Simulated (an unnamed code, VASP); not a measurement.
# Two plane-wave programs on BeSe

```
Se Be
1.0
     0.00000    2.53500    2.53500
     2.53500    0.00000    2.53500
     2.53500    2.53500    0.00000
Se Be
1 1
Direct
  0.75000 0.75000 0.75000
  0.00000 0.00000 0.00000
```

Alike in both runs: task single point; functional PBE; k mesh 9 × 9 × 9; occupations gaussian, width 0.05 eV; no spin polarisation.

```csv
,VASP,unnamed code
version,VASP 6.6.1,unnamed code
potentials or method,"VASP PAW PBE potentials, release 64 (Se_GW, Be_GW)",unnamed-code PAW
plane-wave cutoff (eV),550,420
valence electrons in the cell,8,18
```

The unnamed code gave:

| Quantity | Value |
| --- | --- |
| gap on the k mesh at the Fermi level (eV) | 2.62 |
| least direct gap on the mesh (eV) | 4.69 |
| pressure (GPa) | 5.4 |

Task: What did VASP give for the same quantities?

Result: gap on the k mesh at the Fermi level (eV): 2.60; least direct gap on the mesh (eV): 4.67; pressure (GPa): 5.6.

The two sets of potentials don't hold the same shells in valence.

Caveats: an odd mesh through Γ misses points on the zone boundary, where band edges often lie (VASP); odd divisions of the mesh miss points on the zone boundary, where band edges often lie, so the gap on the mesh can be too wide (unnamed code). Expect the measured gap to be larger: semilocal functionals such as PBE lack the derivative discontinuity.

Cost of the runs:

|  | VASP | unnamed code |
| --- | --- | --- |
| wall time | not given | 1 s |
| run on | 1 core | 1 thread |
| processor | AMD EPYC 9R45 (Zen 5) | Intel Xeon at 2.3 GHz |
| launch command | `python run.py` | `dft run input.yaml --threads 1 --pin off --max-ram 3584MiB --backend cpu --events-out ev --progress --plain --runs-dir out` |

Each time is that of a single run on a shared host, so it is rough. A time includes anything else that the run computed. The unnamed code was a development build. These times show the scale of the cost.
